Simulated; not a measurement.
Crystal: CaNi3.

```
Ni Ca
1.0
     2.48857    1.43678    7.99706
    -2.48857    1.43678    7.99706
     0.00000   -2.87355    7.99706
Ni Ca
9 3
Direct
  0.50000 0.50000 0.50000
  0.33253 0.33253 0.33253
  0.66747 0.66747 0.66747
  0.58020 0.08266 0.58020
  0.58020 0.58020 0.08266
  0.08266 0.58020 0.58020
  0.41980 0.91734 0.41980
  0.41980 0.41980 0.91734
  0.91734 0.41980 0.41980
  0.00000 0.00000 0.00000
  0.14031 0.14031 0.14031
  0.85969 0.85969 0.85969
```

The cell is a database's computed one.

* Program: an electronic-structure code
* Task: relaxation of cell and atoms
* Functional: PBEsol
* Potentials or basis: built-in PAW
* Cutoff: 420 eV (not typed: the program's choice for these potentials)
* k mesh: 6 × 6 × 6
* Occupations: fermi-dirac, width 0.05 eV
* Spin: collinear spin, ferromagnetic start
* Starting moments: [1.0, 1.0, 1.0, 1.0, 1.0, 1.0, 1.0, 1.0, 1.0, 0.0, 0.0, 0.0] μB

At the start: volume 14.30 Å³/atom.

Problem. How do energy, volume and symmetry change on relaxing?

Solution. It ends after 6 steps and the volume is 13.88 Å³/atom (-2.9 %); space group R-3m (No. 166, to 0.05 Å); moment 2.16 μB per cell.

The path:
| step | energy change (eV) | largest force (eV/Å) | volume (Å³) |
| --- | --- | --- | --- |
| 1 | 0.0000 | 0.0795 | 171.56 |
| 2 | -0.0540 | 0.0571 | 167.77 |
| 3 | -0.0586 | 0.0767 | 166.41 |
| 4 | -0.0596 | 0.0033 | 166.60 |
| 5 | -0.0596 | 0.0011 | 166.57 |
| 6 | -0.0587 | 0.0012 | 166.57 |

Final structure:
```
CELL_PARAMETERS angstrom
2.45690 1.41849 7.96592
-2.45690 1.41849 7.96592
0.00000 -2.83698 7.96592
ATOMIC_POSITIONS crystal
Ni 0.50000 0.50000 0.50000
Ni 0.33241 0.33241 0.33241
Ni 0.66759 0.66759 0.66759
Ni 0.57992 0.08274 0.57992
Ni 0.57992 0.57992 0.08274
Ni 0.08274 0.57992 0.57992
Ni 0.42008 0.91726 0.42008
Ni 0.42008 0.42008 0.91726
Ni 0.91726 0.42008 0.42008
Ca 0.00000 0.00000 0.00000
Ca 0.14031 0.14031 0.14031
Ca 0.85969 0.85969 0.85969
```

Caveat: the plane-wave basis is chosen anew once the cell has moved, so the energies of steps on either side of that aren't comparable; the PAW data sets come from PBE, with cores solved anew for the run's functional, which leaves a small shift of forces and pressure.

Time and hardware: the PBEsol cell relaxation behind this (12 atoms in its input) took 5.4 min (wall time) on 4 threads of Intel Xeon at 2.5 GHz (Skylake/Cascade Lake), with a peak memory of 1.5 GiB. The command was `dft run input.yaml --threads 4 --pin off --max-ram 11264MiB --backend cpu --events-out ev --progress --plain --runs-dir out`. The host was shared with other jobs. The program was a development build.
